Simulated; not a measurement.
# Two states of VPbO$_{3}$

```
V Pb O
1.0
     3.81146    3.81146    0.00000
     3.81146   -3.81146    0.00000
     0.00000    0.00000    4.68432
V Pb O
2 2 6
Direct
  0.00000 0.00000 0.00000
  0.50000 0.50000 0.00000
  0.00000 0.50000 0.57080
  0.50000 0.00000 0.57080
  0.25000 0.25000 0.88060
  0.75000 0.75000 0.88060
  0.25000 0.75000 0.88060
  0.75000 0.25000 0.88060
  0.00000 0.00000 0.35800
  0.50000 0.50000 0.35800
```

The numbers come from plane-wave PAW DFT: r2SCAN, 500 eV, 5×5×5 Γ-centred k points, fermi-dirac occupations (width 0.1208 eV). Nothing was relaxed.

State A: V1 up, V2 down (collinear spin). State B: V1 up, V2 up (collinear spin).

**Question.** Compare the two self-consistent states.

**Answer.** State A is lower by 4.9 meV an atom at zero smearing; in free energy at this smearing B lies +3.9 meV an atom from A.

```
state  free energy (meV/atom)  largest moment in a small sphere (μB)  net moment (μB/cell)  gap on mesh (eV)  pressure (GPa)  largest force (eV/Å)
    A                     0.0                                   0.71                  0.00              1.03            -1.9                  1.18
    B                     3.9                                   0.73                  2.00              0.43            -1.7                  1.22
```

Origin: a database entry at a rescaled volume. Caveats: no spin-orbit coupling, which can shift this gap by tenths of an eV; an odd or shifted mesh can miss the band edges, so this level's true gap may be smaller.

Timing: of two timed runs behind this (inputs of 10 atoms), the shorter needed 50 s of wall time and the longer 65 s, on 2 threads (processor not recorded). The program was a development build.
